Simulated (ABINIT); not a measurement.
# InTe (I4/mcm) in ABINIT: a series of runs

The runs below take InTe through single point, with PBE, LDA.

Program: ABINIT 10.8.3 (patched build). These are calculated values, not measurements. Logs are shortened: lines on timing, memory, paths and dates and some standing lists are left out, and cuts for length are marked. The log counts tension as positive stress, the text compression.

### Step 1. The crystal as given

The structure is tetragonal, space group I4/mcm (No. 140). Conventional cell: a = 8.618 Å, b = 8.618 Å, c = 7.201 Å, α = 90.00°, β = 90.00°, γ = 90.00°. Around Te (site symmetry m2m) lie 2 In at 2.83 Å. In (site symmetry -42m) has 4 Te at 2.83 Å as nearest neighbours. Around In (site symmetry 422) lie 2 In at 3.60 Å and 8 Te at 3.64 Å.

The cell is a database's computed one.

### Step 2. Single point, PBE

The input, run.abi:

```
pp_dirpath "./"
pseudos "Te.GGA_PBE-JTH.xml, In.GGA_PBE-JTH.xml"

acell 3*1.0
rprim
    -8.1424990367     8.1424990367     6.8040340283
     8.1424990367    -8.1424990367     6.8040340283
     8.1424990367     8.1424990367    -6.8040340283
ntypat 2
znucl 52 49
natom 8
typat 1 1 1 1 2 2 2 2
xred
     0.3208237550     0.8208237550     0.1416475100
     0.8208237550     0.6791762450     0.5000000000
     0.1791762450     0.3208237550     0.5000000000
     0.6791762450     0.1791762450     0.8583524900
     0.7500000000     0.2500000000     0.5000000000
     0.2500000000     0.7500000000     0.5000000000
     0.2500000000     0.2500000000     0.0000000000
     0.7500000000     0.7500000000     0.0000000000

ecut 22.0
pawecutdg 44.0

kptopt 1
ngkpt 4 4 4
nshiftk 1
shiftk 0.0 0.0 0.0

ixc 11

nband 46
occopt 3
tsmear 0.05 eV

nstep 100
tolvrs 1.0e-9

iomode 3
prtwf 0
prteig 0
prtebands 0
enunit 1
prtden 1
prtvha 1
prtvclmb 1
prtpot 1
```

Potentials or basis: JTH PAW PBE v2.0.

Launch:

```console
abinit run.abi > log 2>&1
```

run.abo:

```text
.Version 10.8.3 of ABINIT
 Symmetries : space group I4/m c m (#140); Bravais tI (body-center tetrag.)
================================================================================
 Values of the parameters that define the memory need of the present run
     intxc =       0    ionmov =       0      iscf =      17    lmnmax =      18
     lnmax =       6     mgfft =      60  mpssoang =       3    mqgrid =    3439
     natom =       8  nloc_mem =       2    nspden =       1   nspinor =       1
    nsppol =       1      nsym =      16    n1xccc =       1    ntypat =       2
    occopt =       3   xclevel =       2
       mpw =        8922          nfft =      216000          nkpt =          13
 PAW method is used; the additional fine FFT grid is defined by:
   mgfftf=        80    nfftf =    512000
================================================================================
================================================================================

--------------------------------------------------------------------------------
------------- Echo of variables that govern the present computation ------------
--------------------------------------------------------------------------------
 -outvars: echo values of preprocessed input variables --------
            acell      1.0000000000E+00  1.0000000000E+00  1.0000000000E+00 Bohr
              amu      1.27600000E+02  1.14820000E+02
             ecut      2.20000000E+01 Hartree
           enunit           1
              ixc          11
         kptrlatt        4    0    0      0    4    0      0    0    4
          kptrlen      5.35007230E+01
            natom           8
            nband          46
            ngfft          60      60      60
          ngfftdg          80      80      80
             nkpt          13
            nstep         100
             nsym          16
           ntypat           2
           occopt           3
        pawecutdg      4.40000000E+01 Hartree
         pawxcdev           0
        prtebands           0
           prteig           0
           prtpot           1
         prtvclmb           1
           prtvha           1
            prtwf           0
            rprim     -8.1424990367E+00  8.1424990367E+00  6.8040340283E+00
                       8.1424990367E+00 -8.1424990367E+00  6.8040340283E+00
                       8.1424990367E+00  8.1424990367E+00 -6.8040340283E+00
          spgroup         140
           tolvrs      1.00000000E-09
           tsmear      1.83746611E-03 Hartree
            typat      1  1  1  1  2  2  2  2
           useylm           1
           xangst      2.7647467855E+00 -1.5440781416E+00  3.6005397475E+00
                       1.5440781416E+00  2.7647467855E+00  3.6005397475E+00
                       2.7647467855E+00  1.5440781416E+00 -1.6473832358E-16
                       1.5440781416E+00  5.8529030687E+00  1.1569316390E-16
                       8.3718857120E-18  4.3088249271E+00  1.8002698738E+00
                       4.3088249271E+00  9.4000755720E-16  1.8002698738E+00
                      -2.9210606881E-17 -2.0838721169E-17  1.8002698738E+00
                      -7.8845154569E-16  6.3830356154E-16  5.4008096213E+00
            xcart      5.2246142321E+00 -2.9178848046E+00  6.8040340283E+00
                       2.9178848046E+00  5.2246142321E+00  6.8040340283E+00
                       5.2246142321E+00  2.9178848046E+00 -3.1131031401E-16
                       2.9178848046E+00  1.1060383841E+01  2.1862839441E-16
                       1.5820571153E-17  8.1424990367E+00  3.4020170142E+00
                       8.1424990367E+00  1.7763568394E-15  3.4020170142E+00
                      -5.5200046976E-17 -3.9379475823E-17  3.4020170142E+00
                      -1.4899574849E-15  1.2062189165E-15  1.0206051042E+01
             xred      3.2082375500E-01  8.2082375500E-01  1.4164751000E-01
                       8.2082375500E-01  6.7917624500E-01  5.0000000000E-01
                       1.7917624500E-01  3.2082375500E-01  5.0000000000E-01
                       6.7917624500E-01  1.7917624500E-01  8.5835249000E-01
                       7.5000000000E-01  2.5000000000E-01  5.0000000000E-01
                       2.5000000000E-01  7.5000000000E-01  5.0000000000E-01
                       2.5000000000E-01  2.5000000000E-01 -5.8077699717E-18
                       7.5000000000E-01  7.5000000000E-01 -1.7423309915E-17
            znucl       52.00000   49.00000

================================================================================

 chkinp: Checking input parameters for consistency.

================================================================================
== DATASET  1 ==================================================================

--- !DatasetInfo
iteration_state: {dtset: 1, }
dimensions: {natom: 8, nkpt: 13, mband: 46, nsppol: 1, nspinor: 1, nspden: 1, mpw: 8922, }
cutoff_energies: {ecut:  22.0, pawecutdg:  44.0, }
electrons: {nelect:   7.60000000E+01, charge:   0.00000000E+00, occopt:   3.00000000E+00, tsmear:   1.83746611E-03, }
meta: {optdriver: 0, ionmov: 0, optcell: 0, iscf: 17, paral_kgb: 0, }
...

 Exchange-correlation functional for the present dataset will be:
  GGA: Perdew-Burke-Ernzerhof functional - ixc=11
  J.P.Perdew, K.Burke, M.Ernzerhof, PRL 77, 3865 (1996)

 Real(R)+Recip(G) space primitive vectors, cartesian coordinates (Bohr,Bohr^-1):
[... 113 lines left out ...]
    7        2.50645         11.01876625
    8        2.50645         11.01876625

================================================================================

 ----iterations are completed or convergence reached----

 Mean square residual over all n,k,spin=   17.602E-07; max=  34.518E-05
 reduced coordinates (array xred) for    8 atoms
       0.320823755000      0.820823755000      0.141647510000
       0.820823755000      0.679176245000      0.500000000000
       0.179176245000      0.320823755000      0.500000000000
       0.679176245000      0.179176245000      0.858352490000
       0.750000000000      0.250000000000      0.500000000000
       0.250000000000      0.750000000000      0.500000000000
       0.250000000000      0.250000000000     -0.000000000000
       0.750000000000      0.750000000000     -0.000000000000
 rms dE/dt=  2.8794E-02; max dE/dt=  5.7588E-02; dE/dt below (all hartree)
    1       0.000000000000     -0.000000000000      0.057588258428
    2       0.057588258428     -0.057588258428      0.000000000000
    3      -0.057588258428      0.057588258428     -0.000000000000
    4      -0.000000000000      0.000000000000     -0.057588258428
    5      -0.000000000000     -0.000000000000      0.000000000000
    6      -0.000000000000     -0.000000000000      0.000000000000
    7      -0.000000000000      0.000000000000     -0.000000000000
    8       0.000000000000      0.000000000000     -0.000000000000

 cartesian coordinates (angstrom) at end:
    1      2.76474678549844    -1.54407814159968     3.60053974754225
    2      1.54407814159968     2.76474678549844     3.60053974754225
    3      2.76474678549844     1.54407814159968    -0.00000000000000
    4      1.54407814159968     5.85290306869779     0.00000000000000
    5      0.00000000000000     4.30882492709811     1.80026987377112
    6      4.30882492709811     0.00000000000000     1.80026987377112
    7     -0.00000000000000    -0.00000000000000     1.80026987377113
    8     -0.00000000000000     0.00000000000000     5.40080962131338

 cartesian forces (hartree/bohr) at end:
    1     -0.00353627664973    -0.00353627664973     0.00000000000000
    2      0.00353627664973    -0.00353627664973     0.00000000000000
    3     -0.00353627664973     0.00353627664973    -0.00000000000000
    4      0.00353627664973     0.00353627664973    -0.00000000000000
    5      0.00000000000000    -0.00000000000000     0.00000000000000
    6     -0.00000000000000    -0.00000000000000     0.00000000000000
    7     -0.00000000000000    -0.00000000000000     0.00000000000000
    8     -0.00000000000000    -0.00000000000000     0.00000000000000
 frms,max,avg= 2.0416703E-03 3.5362766E-03   0.000E+00  0.000E+00  0.000E+00 h/b

 cartesian forces (eV/Angstrom) at end:
    1     -0.18184265662048    -0.18184265662048     0.00000000000000
    2      0.18184265662048    -0.18184265662048     0.00000000000000
    3     -0.18184265662048     0.18184265662048    -0.00000000000000
    4      0.18184265662048     0.18184265662048    -0.00000000000000
    5      0.00000000000000    -0.00000000000000     0.00000000000000
    6     -0.00000000000000    -0.00000000000000     0.00000000000000
    7     -0.00000000000000    -0.00000000000000     0.00000000000000
    8     -0.00000000000000    -0.00000000000000     0.00000000000000
 frms,max,avg= 1.0498691E-01 1.8184266E-01   0.000E+00  0.000E+00  0.000E+00 e/A
 length scales=  1.000000000000  1.000000000000  1.000000000000 bohr
              =  0.529177210544  0.529177210544  0.529177210544 angstroms
 Fermi (or HOMO) energy (eV) =  -1.65885   Average Vxc (eV)=  -9.07909
 Eigenvalues (   eV  ) for nkpt=  13  k points:
 kpt#   1, nband= 46, wtk=  0.01563, kpt=  0.0000  0.0000  0.0000 (reduced coord)
 -16.80627  -16.80627  -16.74692  -16.72866  -16.66074  -16.64654  -16.64654  -16.62226
 -16.60984  -16.54748  -16.27663  -16.21599  -16.21599  -16.18736  -16.17687  -16.17214
 -16.17143  -16.15138  -16.15138  -16.11498  -13.73125  -12.52633  -12.18496  -12.18496
  -7.48938   -7.18581   -6.02266   -5.66793   -5.57016   -5.57016   -5.38841   -5.38841
  -5.19834   -4.82894   -3.19999   -3.19999   -2.84893   -2.74068   -0.30233    0.45169
   0.74959    1.23803    1.23803    2.01085    2.01085    2.98251
 prteigrs : prtvol=0 or 1, do not print more k-points.

--- !EnergyTerms
iteration_state     : {dtset: 1, }
comment             : Components of total free energy in Hartree
kinetic             :  6.55394559042682E+01
hartree             :  1.00275700450428E+02
xc                  : -4.64004932074907E+01
Ewald energy        : -1.79144473688448E+02
psp_core            :  2.28806811096351E+01
local_psp           : -2.67941983980676E+02
PAW spherical_terms :  3.92659588628460E+01
internal            : -2.65525154549437E+02
'-kT*entropy'       : -9.32214342041086E-05
total_energy        : -2.65525247770871E+02
total_energy_eV     : -7.22531007515299E+03
...

--- !EnergyTermsDC
iteration_state     : {dtset: 1, }
comment             : '"Double-counting" decomposition of free energy'
band_energy         : -3.28240658813314E+01
Ewald energy        : -1.79144473688448E+02
psp_core            :  2.28806811096351E+01
xc_dc               : -1.15899346134238E+02
PAW spherical_terms :  3.94620547202093E+01
internal            : -2.65525149874173E+02
'-kT*entropy'       : -9.32214342041086E-05
total_energy_dc     : -2.65525243095607E+02
total_energy_dc_eV  : -7.22530994793256E+03
...

--- !EnergyTermsWithPAWCore
iteration_state     : {dtset: 1, }
comment             : 'Components of total free energy, including PAW core contributions'
Total energy        : -5.07053609231481E+04
Total energy DC     : -5.07053609184729E+04
Total energy (eV)   : -1.37976316082166E+06
Total energy DC (eV): -1.37976316069444E+06
...

 Cartesian components of stress tensor (hartree/bohr^3)
  sigma(1 1)= -2.19729373E-05  sigma(3 2)=  0.00000000E+00
  sigma(2 2)= -2.19729373E-05  sigma(3 1)=  0.00000000E+00
  sigma(3 3)= -2.58823513E-05  sigma(2 1)=  0.00000000E+00

-Cartesian components of stress tensor (GPa)         [Pressure=  6.8481E-01 GPa]
- sigma(1 1)= -6.46466134E-01  sigma(3 2)=  0.00000000E+00
- sigma(2 2)= -6.46466134E-01  sigma(3 1)=  0.00000000E+00
- sigma(3 3)= -7.61485066E-01  sigma(2 1)=  0.00000000E+00

== END DATASET(S) ==============================================================
================================================================================

 -outvars: echo values of variables after computation  --------
            acell      1.0000000000E+00  1.0000000000E+00  1.0000000000E+00 Bohr
           etotal     -2.6552524310E+02
            fcart     -3.5362766497E-03 -3.5362766497E-03  7.2871966282E-20
                       3.5362766497E-03 -3.5362766497E-03  3.2494855996E-19
                      -3.5362766497E-03  3.5362766497E-03 -3.2393015628E-19
                       3.5362766497E-03  3.5362766497E-03 -7.5927405140E-20
                       6.9804582841E-26 -5.4210049943E-20  5.0939939277E-22
                      -3.1783468791E-26 -5.4210138833E-20  5.0923223115E-22
                      -6.2376452601E-27 -5.4210113188E-20  5.0920183813E-22
                      -6.2376452601E-27 -5.4210113287E-20  5.0920171940E-22
            rprim     -8.1424990367E+00  8.1424990367E+00  6.8040340283E+00
                       8.1424990367E+00 -8.1424990367E+00  6.8040340283E+00
                       8.1424990367E+00  8.1424990367E+00 -6.8040340283E+00
           strten     -2.1972937295E-05 -2.1972937295E-05 -2.5882351333E-05
                       0.0000000000E+00  0.0000000000E+00  0.0000000000E+00
           xangst      2.7647467855E+00 -1.5440781416E+00  3.6005397475E+00
                       1.5440781416E+00  2.7647467855E+00  3.6005397475E+00
                       2.7647467855E+00  1.5440781416E+00 -1.6473832358E-16
                       1.5440781416E+00  5.8529030687E+00  1.1569316390E-16
                       8.3718857120E-18  4.3088249271E+00  1.8002698738E+00
                       4.3088249271E+00  9.4000755720E-16  1.8002698738E+00
                      -2.9210606881E-17 -2.0838721169E-17  1.8002698738E+00
                      -7.8845154569E-16  6.3830356154E-16  5.4008096213E+00
             xred      3.2082375500E-01  8.2082375500E-01  1.4164751000E-01
                       8.2082375500E-01  6.7917624500E-01  5.0000000000E-01
                       1.7917624500E-01  3.2082375500E-01  5.0000000000E-01
                       6.7917624500E-01  1.7917624500E-01  8.5835249000E-01
                       7.5000000000E-01  2.5000000000E-01  5.0000000000E-01
                       2.5000000000E-01  7.5000000000E-01  5.0000000000E-01
                       2.5000000000E-01  2.5000000000E-01 -5.8077699717E-18
                       7.5000000000E-01  7.5000000000E-01 -1.7423309915E-17
 Calculation completed.
```

Wall time 4.3 min (1 thread of Arm Neoverse V1, shared host); peak memory 0.41 GiB.

What came out:

- Free energy: -7225.3099 eV
- Pressure: 0.7 GPa
- Largest force: 0.257 eV/Å
- Band gap on the k mesh: 0.04 eV, direct
- Valence electrons inside the program's atomic spheres: Te 3.12; In 11.14, 11.02

Forces on the atoms (eV/Å):
```
Te  -0.182 -0.182  0.000
Te   0.182 -0.182  0.000
Te  -0.182  0.182  0.000
Te   0.182  0.182  0.000
In   0.000  0.000  0.000
In   0.000  0.000  0.000
In   0.000  0.000  0.000
In   0.000  0.000  0.000
```

Caveat: spin-orbit coupling is left out, which moves the levels of the heavy elements. A k mesh can miss the band edges.

### Step 3. Single point, LDA

The input, run.abi:

```
# Pseudopotentials
pp_dirpath "./"
pseudos "Te.LDA_PW-JTH.xml, In.LDA_PW-JTH.xml"

# Structure
acell 13.3751807533 13.3751807533 13.3751807533
rprim
    -0.6087767475     0.6087767475     0.5087059498
     0.6087767475    -0.6087767475     0.5087059498
     0.6087767475     0.6087767475    -0.5087059498
ntypat 2
znucl 52 49
natom 8
typat 1 1 1 1 2 2 2 2
xred
     0.3208237550     0.8208237550     0.1416475100
     0.8208237550     0.6791762450     0.5000000000
     0.1791762450     0.3208237550     0.5000000000
     0.6791762450     0.1791762450     0.8583524900
     0.7500000000     0.2500000000     0.5000000000
     0.2500000000     0.7500000000     0.5000000000
     0.2500000000     0.2500000000     0.0000000000
     0.7500000000     0.7500000000     0.0000000000

# Plane-wave basis
ecut 17.0
pawecutdg 34.0

# k points
kptopt 1
ngkpt 4 4 4
nshiftk 1
shiftk 0.0 0.0 0.0

# Exchange and correlation
ixc 7

# Bands and occupations
nband 46
occopt 3
tsmear 0.05 eV

# SCF cycle
nstep 100
tolvrs 1.0e-9

# Output
iomode 3
prtwf 0
prtden 0
prteig 0
prtebands 0
```

Potentials or basis: JTH PAW LDA v2.0.

Launch:

```console
abinit run.abi > log 2>&1
```

Run time: 2.7 min. Hardware: 1 thread of Arm Neoverse V1, shared host; peak memory 0.23 GiB.

Results (log left out):

- Free energy: -7251.2396 eV
- Largest force: 0.026 eV/Å
- Band gap on the k mesh: none (metal or under the smearing width)
- Valence electrons inside the program's atomic spheres: Te 3.14; In 11.15, 11.02

Forces in eV/Å, atoms in the order of the input:
```
Te   0.018  0.018  0.000
Te  -0.018  0.018  0.000
Te   0.018 -0.018  0.000
Te  -0.018 -0.018  0.000
In   0.000  0.000  0.000
In   0.000  0.000  0.000
In   0.000  0.000  0.000
In   0.000  0.000  0.000
```

Levels at points of the mesh, in eV from the Fermi level:
```
           k point  band 36  band 37  band 38  band 39  band 40  band 41
(0.00, 0.00, 0.00)    -1.47    -1.09    -1.01     1.31     2.10     2.41
(0.50, 0.00, 0.00)    -1.53    -1.18    -1.18     0.87     0.87     1.98
(0.50, 0.50, 0.00)    -1.45    -1.41    -0.90     0.75     0.98     1.33
(0.50, 0.50, 0.50)    -1.66    -0.98     0.00     0.01     1.08     1.88
```

Caveat: the cutoff is too short for stress, so the log's stress isn't used. The run has no spin-orbit coupling, so splittings on Te are missing.
